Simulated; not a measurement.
## TlF: energy along a strain

TlF, I4/mmm, a = 3.771 Å, c = 6.115 Å (as given, not relaxed at this level: 1.2 GPa). The structure is a COD entry; whether it is the stable form wasn't checked. The program: r2SCAN, PAW, 500 eV, Γ-centred 10×10×10 mesh on 2 atoms, Gaussian smearing 0.05 eV; no spin polarisation. Cell vectors (Å): -1.885 1.885 3.058; 1.885 -1.885 3.058; 1.885 1.885 -3.058. The cell is strained by x per cent times the pattern (0 0 1 0 0 0) in the order xx yy zz yz xz xy (engineering shears), with fractional coordinates held. y is the free energy over the start, V0 = 21.739 Å³/atom. Points with a strain past 8.5 % were computed too (2) and aren't used here.

| x (%) | y (meV/atom) |
| --- | --- |
| -7.50 | ? |
| -5.00 | -9.56 |
| -2.50 | -6.23 |
| 0.00 | 0.00 |
| 2.50 | 8.07 |
| 5.00 | 17.21 |
| 7.50 | 26.88 |

Question: Fit y = c1 x + c2 x² + c3 x³ to the other rows, get the stiffness along the pattern, and predict the missing energy.

Answer: Least squares on the rows shown. y = 2.8901 x + 0.15355 x² − 0.0081876 x³. The clamped-ion stiffness p·C·p = 2 × 1.535 eV × 160.2 / 21.739 Å³ = 23 GPa, which is C33 in these axes (second derivative at the start, which stands under stress). With a term in x⁴ added, the coefficient of x² becomes 0.1459, 5 % less, which shows how far this figure hangs on the form. At x = -7.50 the fit asked for gives -9.58 meV/atom. The run gave -8.53 meV/atom, so the fit is 1.05 meV/atom too low, 2.9 % of the span of the series, against an rms of 0.05 meV/atom on the fitted rows. The row lies outside the fitted range. With a term in x⁴ added, a fit to the same known rows predicts -8.68 meV/atom, so most of the miss is curvature that the known rows already hold.

Spin–orbit coupling is left out, which can shift energies with elements as heavy as these.

Run times: 9 of the runs behind this (r2SCAN single point; inputs of 2 atoms) took 7.8 to 11 s of wall time each (median 9.3 s), on one thread of Arm Neoverse V1 (where recorded). Launch command of the longest: `dft run input.yaml --threads 1 --pin off --max-ram 1228MiB --backend cpu --events-out ev --progress --plain --runs-dir out`. Some hosts were shared with other jobs. The program was a development build.
